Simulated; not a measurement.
A run of the program is set up as follows.

The input input.yaml:

```yaml
crystal:
  lattice:
    - [2.4705617809, 0.0, 0.0]
    - [-1.2352808905, 2.1395692639, 0.0]
    - [0.0, 0.0, 8.0882338]
  atoms:
    - { symbol: Co, position: [0.6666666667, 0.3333333333, 0.75] }
    - { symbol: Co, position: [0.0, 0.0, 0.5] }
    - { symbol: Co, position: [0.3333333333, 0.6666666667, 0.25] }
    - { symbol: Co, position: [0.0, 0.0, 0.0] }
hamiltonian:
  xc: pbe
  pseudopotentials: { kind: paw }
kpoints:
  mp_grid: { grid: [12, 12, 4] }
scf:
  occupations: { method: fermi_dirac, width: 0.05 }
output:
  forces: true
  stress: true
  eigenvalues: true
```

Potentials or basis: built-in PAW.

Launch:

```bash
$ dft run input.yaml --threads 2 --pin off --max-ram 5632MiB --backend cpu --events-out ev --progress --plain --runs-dir out
```

(1) What does it give for the band gap on the k mesh?

(2) Predict the pressure.

## Answers

(1) none (metal or under the smearing width).

(2) -8.3 GPa.

Caveat: the run has no spin polarisation.

Timing: a run of the PBE single point behind this (4 atoms in its input) took 3.2 s on 2 threads of Arm Neoverse V1, with a peak memory of 0.36 GiB. The host was shared, so the time is rough. The program was a development build.
